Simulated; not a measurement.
**Could ScPt exist in this structure?**

Plane-wave DFT with scalar-relativistic PAW potentials. The crystal relaxes under PBE to Pm-3m with a = 3.303 Å, 18.02 Å³/atom. No spin polarisation.

```cif
data_structure
_symmetry_space_group_name_H-M 'Pm-3m'
_symmetry_Int_Tables_number 221
_cell_length_a 3.3034
_cell_length_b 3.3034
_cell_length_c 3.3034
_cell_angle_alpha 90.000
_cell_angle_beta 90.000
_cell_angle_gamma 90.000
_cell_volume 36.05
loop_
_atom_site_label
_atom_site_type_symbol
_atom_site_symmetry_multiplicity
_atom_site_Wyckoff_symbol
_atom_site_fract_x
_atom_site_fract_y
_atom_site_fract_z
_atom_site_occupancy
Sc1 Sc 1 b 0.50000 0.50000 0.50000 1
Pt1 Pt 1 a 0.00000 0.00000 0.00000 1
```

Task: Test it against the elements, against displacements at the zone centre and against strain.

Result:
- Energy over the elements: -1.216 eV/atom (PBE, standard states in the same functional, gases uncorrected)
- Optical modes at Γ: all 3 real, at 169 cm⁻¹ (PBEsol, no gap at this level, so no LO-TO term)
- Least eigenvalue of the elastic tensor: 60 GPa (LDA, smearing 0.15 eV on a cell relaxed with it; where the run has no gap this value hangs on mesh and smearing)

It passes all three tests. So it is a local minimum against everything tried and bound against the elements. Modes at other wave vectors, other structures and decomposition into other compounds weren't tested here. The modes and the tensor belong to cells relaxed at their own level (16.84 Å³/atom for the tensor), not to the cell shown; modes and shear constants soften as a cell grows, so the larger cell shown may fail a test that the smaller one passes.

Spin-orbit coupling is left out, which matters for the bands of heavy elements.

Timing: 9 timed runs behind this needed 1.6 to 76 s of wall time each (median 8.8 s), on 1 to 4 threads of various AMD EPYC, Arm Neoverse and Intel Xeon processors (where recorded). For example: PBEsol phonon run, 15 s on one thread; PBE cell relaxation (2 atoms), 32 s on one thread; LDA elastic-constant run (2 atoms), 76 s on one thread. Each time covers all that its run computed. Some hosts were shared, so the times are rough. The program was a development build.
